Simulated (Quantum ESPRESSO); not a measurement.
# ScF3 under changes of volume

One of the cells (16.150 Å³/atom); the others are scaled copies at fixed shape and fractional positions:

```
Sc F
1.0
     4.01245    0.00000    0.00000
     0.00000    4.01245    0.00000
     0.00000    0.00000    4.01245
Sc F
1 3
Cartesian
  0.0000 0.0000 0.0000
  0.0000 0.0000 2.0062
  0.0000 2.0062 0.0000
  2.0062 0.0000 0.0000
```

```yaml
Program: Quantum ESPRESSO 7.5
Functional: LDA
Potentials_or_basis: GBRV 1.5 LDA
Cutoff: 612 eV
Density_cutoff: 4898 eV
k_mesh: 7 × 7 × 7
Occupations: fermi-dirac, width 0.05 eV
Spin: no spin polarisation
```

```csv
volume (Å³/atom),energy over the lowest point (meV/atom),pressure (GPa),gap on the mesh (eV)
15.181,5.18,3.7,6.55
15.504,0.23,1.2,6.45
15.827,0.00,-1.0,6.34
16.150,3.96,-3.0,6.24
16.473,11.73,-4.7,6.14
16.796,22.82,-6.3,6.04
17.119,?,?,?
```

Question: What does the run at 17.119 Å³/atom give?

Answer: Energy over the lowest point 36.93 meV/atom; pressure -7.7 GPa; gap on the mesh 5.94 eV.

Worked out: A Birch-Murnaghan fit of order 3 (a polynomial in V^(-2/3)) to the other rows has its minimum at 15.68 Å³/atom with B0 = V·E''(V) = 107 GPa and B' = 4.5. It gives 36.93 meV/atom at 17.119 Å³/atom, against the run's 36.93, and -dE/dV = -7.7 GPa, against -7.7. A straight line through the other rows of the gap, of slope -5.06 eV per unit of ln V, extrapolates to 5.94 eV, against the run's 5.94.

Energies are extrapolated to zero smearing.

Caveats: an odd mesh through Γ misses points on the zone boundary, where band edges often lie.

Timing: 7 timed runs behind this (LDA single point; inputs of 4 atoms) needed 7.4 to 12 s of wall time each (median 10 s), on 2 MPI ranks of Arm Neoverse V2. Launch command: `OMP_NUM_THREADS=1 mpirun -n 2 pw.x -nk 2 -in pw.in > pw.out`. The hosts were shared with other jobs.
